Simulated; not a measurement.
## Band alignment of van der Waals layers

Plane-wave DFT, PBE (D3 dispersion in the geometry where needed), scalar-relativistic PAW potentials, cutoff 420 eV, no spin-orbit coupling; no spin polarisation. Each layer was relaxed alone in vacuum; layers built from a prototype may never have been made or may have a lower form. Levels count down from the vacuum level.

```tsv
layer	valence top (eV)	conduction bottom (eV)
WSe₂ (P-6m2 as a slab, built from a prototype)	5.06	3.40
SnS₂ (P-3m1 as a slab)	6.77	5.19
SnO (P4/nmm as a slab)	5.40	2.36
GaSe (P-6m2 as a slab)	5.83	3.78
```

Line the vacuum levels up. What type is each pair, where do electrons and holes collect, and what gap is left across the pair?

| pair | type | electrons | holes | highest valence top to lowest conduction bottom (eV) |
| --- | --- | --- | --- | --- |
| WSe₂ / SnS₂ | III (broken) | SnS₂ | WSe₂ | -0.13 |
| WSe₂ / SnO | I (straddling) | WSe₂ | WSe₂ | 1.66 |
| WSe₂ / GaSe | II (staggered) | GaSe | WSe₂ | 1.28 |
| SnS₂ / SnO | II (staggered) | SnS₂ | SnO | 0.21 |
| SnS₂ / GaSe | II (staggered) | SnS₂ | GaSe | 0.64 |
| SnO / GaSe | II (staggered), close call | GaSe | SnO | 1.62 |

Electrons fall to the conduction band that lies deepest under vacuum, holes rise to the shallowest valence band. Type II parts the carriers (detectors, tunnel transistors once the gap left is small), type I gathers them (emitters), and in type III charge moves over until a dipole builds up, so the rule fails there. It holds best for weak coupling; no stack was computed, and quasiparticle corrections widen the gap of a free layer by about 1 eV or more. That can turn type III into II. A close call has an offset or a gap across the pair under 0.1 eV in size, or puts a carrier in the layer whose edges move out most (as a rule the one with the wider gap) by a margin that the corrections can undo; such pairs can change type.

Spin-orbit coupling, left out, can lift the valence top by a tenth of an eV or more in selenides, tellurides and layers of other heavy elements.

Cost: about 6.4 core-minutes for the runs cited, on Intel Xeon Processor @ 2.70GHz, Intel Xeon 6975P-C (Granite Rapids) (shared hosts).